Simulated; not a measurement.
Sr2TaNO3 (Immm) from a database structure, relaxed with r2SCAN. The symmetry is Immm (No. 71, orthorhombic); a = 4.005 Å, b = 4.054 Å, c = 12.662 Å in the conventional setting, 14.68 Å³ an atom. Sr has 7 O at 2.46–2.86 Å and 2 N at 2.72 Å; Ta has 4 O at 2.00–2.03 Å and 2 N at 2.03 Å; N has 2 Ta at 2.03 Å and 4 Sr at 2.72 Å; O has 1 Ta at 2.03 Å and 5 Sr at 2.46–2.86 Å; O has 2 Ta at 2.00 Å and 4 Sr at 2.74 Å.

```
Sr Ta N O
1.0
    -2.00232    2.02683    6.33119
     2.00232   -2.02683    6.33119
     2.00232    2.02683   -6.33119
Sr Ta N O
2 1 1 3
Direct
  0.64529 0.64529 0.00000
  0.35471 0.35471 0.00000
  0.00000 0.00000 0.00000
  0.50000 0.00000 0.50000
  0.83949 0.83949 0.00000
  0.16051 0.16051 0.00000
  0.00000 0.50000 0.50000
```

4 runs of a PAW code on this cell differ in the functional (and in the settings that go with it). Levels are in eV from each run's valence top; v1 is the last filled band, c1 the first empty one.

Run A, mean stress -0.8 GPa (compression positive):

| point | v2 | v1 | c1 | c2 |
| --- | --- | --- | --- | --- |
| Γ | -0.86 | 0.00 | 1.84 | 3.12 |
| X | -0.89 | -0.05 | 1.85 | 3.76 |
| F₂ | -0.86 | -0.33 | 3.82 | 4.87 |
| Y₀ | -2.66 | -0.73 | 3.76 | 5.45 |
| R | -0.79 | -0.33 | 3.78 | 4.95 |
| W | -1.08 | -0.57 | 5.11 | 5.65 |

Run B, mean stress 0.0 GPa (compression positive):

| point | v2 | v1 | c1 | c2 |
| --- | --- | --- | --- | --- |
| Γ | -0.98 | 0.00 | 1.07 | 2.20 |
| X | -1.00 | -0.05 | 1.08 | 2.77 |
| F₂ | -0.93 | -0.30 | 2.92 | 3.86 |
| Y₀ | -2.54 | -0.78 | 2.77 | 4.44 |
| R | -0.86 | -0.29 | 2.88 | 3.93 |
| W | -1.11 | -0.64 | 4.08 | 4.70 |

Run C, mean stress -0.8 GPa (compression positive):

| point | v2 | v1 | c1 | c2 |
| --- | --- | --- | --- | --- |
| Γ | -0.85 | 0.00 | 2.53 | 3.85 |
| X | -0.88 | -0.06 | 2.55 | 4.50 |
| F₂ | -0.87 | -0.34 | 4.55 | 5.62 |
| Y₀ | -2.69 | -0.76 | 4.50 | 6.18 |
| R | -0.80 | -0.34 | 4.50 | 5.69 |
| W | -1.11 | -0.60 | 5.84 | 6.37 |

Run D, mean stress +3.2 GPa (compression positive):

| point | v2 | v1 | c1 | c2 |
| --- | --- | --- | --- | --- |
| Γ | -1.02 | 0.00 | 0.71 | 1.81 |
| X | -1.04 | -0.05 | 0.72 | 2.41 |
| F₂ | -0.98 | -0.30 | 2.58 | 3.52 |
| Y₀ | -2.46 | -0.81 | 2.41 | 4.01 |
| R | -0.90 | -0.29 | 2.54 | 3.59 |
| W | -1.14 | -0.67 | 3.67 | 4.22 |

Task: Match the runs to PBE, r2SCAN, HSE06, PBE0.

Result: A is HSE06, B is r2SCAN, C is PBE0, D is PBE. In order of the gap: PBE 0.71, r2SCAN 1.07, HSE06 1.84, PBE0 2.53 eV. The stress vanishes for r2SCAN, which relaxed the cell.

Calculated for a static, non-magnetic cell.

No spin-orbit coupling is included; it can move band edges with weight on the heavy atoms by tenths of an eV.

The program warns that its thresholds are loose for a hybrid's stress.

Wall times with 7 atoms in the input: PBE band structure, 4.4 s; r2SCAN single point, 7.8 s; PBE relaxation, 10 s; r2SCAN relaxation, 25 s; PBE0 single point, 2 min; HSE06 single point, 2.2 min. They ran on 4 threads of AMD EPYC 9R45 (Zen 5). Launch command: `dft run input.yaml --threads 4 --pin off --max-ram 5529MiB --backend cpu --events-out ev --progress --plain --runs-dir out`. The times give a sense of scale, and aren't a controlled comparison. The hosts were shared, and the program was a development build.
